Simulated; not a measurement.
Runs of the program on CaF2 (Fluorite). It takes space group Fm-3m (No. 225, cubic). Conventional cell: a = 5.462 Å, b = 5.462 Å, c = 5.462 Å, α = 90.00°, β = 90.00°, γ = 90.00°. Ca (site symmetry m-3m) has 8 F at 2.37 Å as nearest neighbours. F (site symmetry -43m) has 4 Ca at 2.37 Å as nearest neighbours.

```tsv
cell	gap on the mesh (eV)	pressure (GPa)
relaxed to 10 GPa	7.80	10.0
relaxed to 30 GPa	8.59	30.0
relaxed to 20 GPa	(b)	20.0
relaxed	(a)	0.0
relaxed to 5 GPa	7.54	5.0
```

Alike in all rows: task relaxation of cell and atoms; level PBEsol; potentials or basis all-electron LAPW, scalar-relativistic; no spin polarisation; k mesh 8 × 8 × 8; smearing fermi-dirac 0.05 eV; basis error allowed 0.002 eV/atom.

Q: Estimate the missing entries.

A: (a) 7.24; (b) 8.23.

A k mesh can miss the band edges.

Run times: 5 timed runs behind this (PBEsol cell relaxation; inputs of 3 atoms) took 4.8 to 7.2 s of wall time each (median 5.9 s), on 2 threads of Intel Xeon 6975P-C (Granite Rapids). The hosts were shared, so the times are rough. The program was a development build.
